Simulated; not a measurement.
The system is GaAs.

```
As Ga
1.0
    -2.47805    2.63170    1.48483
     2.47805   -2.63170    1.48483
     2.47805    2.63170   -1.48483
As Ga
1 1
Direct
  0.95242 0.95242 0.00000
  0.60206 0.10206 0.50000
```

Measurements of this composition are mostly on another form, of space group No. 216.

- Program: an electronic-structure code
- Task: relaxation of cell and atoms
- Functional: PBEsol
- Dispersion: D3(BJ)
- Potentials or basis: built-in PAW
- Cutoff: 420 eV (not typed: the program's choice for these potentials)
- k mesh: 10 × 10 × 10
- Occupations: fermi-dirac, width 0.05 eV
- Spin: no spin polarisation

At the start: volume 19.37 Å³/atom.

Q: How do energy, volume and symmetry change on relaxing?

A: It ends after 8 steps and the volume is 17.53 Å³/atom (-9.5 %); space group I-4m2 (No. 119, to 0.05 Å).

The path:
```tsv
step	energy change (eV)	largest force (eV/Å)	volume (Å³)
1	0.0000	0.0209	38.73
2	-0.0866	0.0189	34.65
3	-0.0905	0.0443	35.04
4	-0.0990	0.0554	35.33
5	-0.1027	0.0037	35.08
6	-0.1032	0.0032	35.05
7	-0.1033	0.0004	35.06
8	-0.1025	0.0004	35.06
```

Final structure:
```
CELL_PARAMETERS angstrom
-2.50401 2.50465 1.39759
2.50401 -2.50465 1.39759
2.50401 2.50465 -1.39759
ATOMIC_POSITIONS crystal
As 0.90253 0.90253 0.00000
Ga 0.65195 0.15195 0.50000
```

Caveat: the plane-wave basis is chosen anew once the cell has moved, so the energies of steps on either side of that aren't comparable; pairwise dispersion overbinds metals, which lowers pressure and volume; the PAW data sets come from PBE, with cores solved anew for the run's functional, which leaves a small shift of forces and pressure.

Time and hardware: the PBEsol+D3(BJ) cell relaxation behind this (2 atoms in its input) took 71 s of wall time on 2 threads of Intel Xeon Platinum 8488C (Sapphire Rapids), with a peak memory of 0.51 GiB. Command: `dft run input.yaml --threads 2 --pin off --max-ram 5632MiB --backend cpu --events-out ev --progress --plain --runs-dir out`. The host was shared, so the time is rough. The program was a development build.
